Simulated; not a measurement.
**LaP: a single-point run**

The task is a single-point run on LaP. The structure is shown as the input types it.

Computed with an electronic-structure code (density functional or hybrid calculation with the settings of its input, plane waves (as first typed), unless a step's input says otherwise).

3 further runs of the same task are left out: 3 that didn't finish.

### Step 1. The system as given

It takes space group Fm-3m (No. 225, cubic). The conventional cell has a = 6.075 Å, b = 6.075 Å, c = 6.075 Å, α = 90.00°, β = 90.00°, γ = 90.00°. La (site symmetry m-3m) is surrounded by 6 P at 3.04 Å. P (site symmetry m-3m) is surrounded by 6 La at 3.04 Å.

Coordinates:

```cif
data_structure
_symmetry_space_group_name_H-M 'P 1'
_symmetry_Int_Tables_number 1
_cell_length_a 4.2956
_cell_length_b 4.2956
_cell_length_c 4.2956
_cell_angle_alpha 60.000
_cell_angle_beta 60.000
_cell_angle_gamma 60.000
_cell_volume 56.05
loop_
_atom_site_label
_atom_site_type_symbol
_atom_site_fract_x
_atom_site_fract_y
_atom_site_fract_z
_atom_site_occupancy
La1 La 0.00000 0.00000 0.00000 1
P1 P 0.50000 0.50000 0.50000 1
```

### Step 2. Input and run

File input.yaml:

```yaml
crystal:
  lattice:
    - [0.0, 3.0374386999, 3.0374386999]
    - [3.0374386999, 0.0, 3.0374386999]
    - [3.0374386999, 3.0374386999, 0.0]
  atoms:
    - { symbol: La, position: [0.0, 0.0, 0.0] }
    - { symbol: P, position: [0.5, 0.5, 0.5] }
kpoints:
  mp_grid: { grid: [4, 4, 4] }
hamiltonian:
  xc: hse06
scf:
  occupations: { method: cold, width: 1.5 }
  n_extra_bands: 4
output:
  forces: true
  stress: true
  eigenvalues: true
```

On the command line:

```console
dft run input.yaml --threads 4 --pin off --max-ram 3686MiB --backend cpu --events-out ev --progress --plain --runs-dir out
```

**Question.** How will this run end, and is anything wrong with its input?

This run ends as converged, with warnings (filled band counts differ across k points, orbital symmetrization skipped, stress exchange threshold loose). Its log warns: «output.stress: scf.convergence.dr2_threshold = 1e-7 eV (the SCF's general default) is looser than the 2e-10 eV advised for a printed stress (1e-10 eV for each atom of the ...»

Look at the input: scf.occupations.method is cold; scf.occupations.width is 1.5. The width is far wider than usual, so occupations near the Fermi level are blurred and the entropy term grows.

To check: set scf.occupations.method to fermi_dirac and scf.occupations.width to 0.02.

Of two timed runs behind this (inputs of 2 atoms), the shorter needed 37 s of wall time and the longer 39 s, on 4 threads (processor not recorded). For example: HSE06 single point, 37 s. The program was a development build.
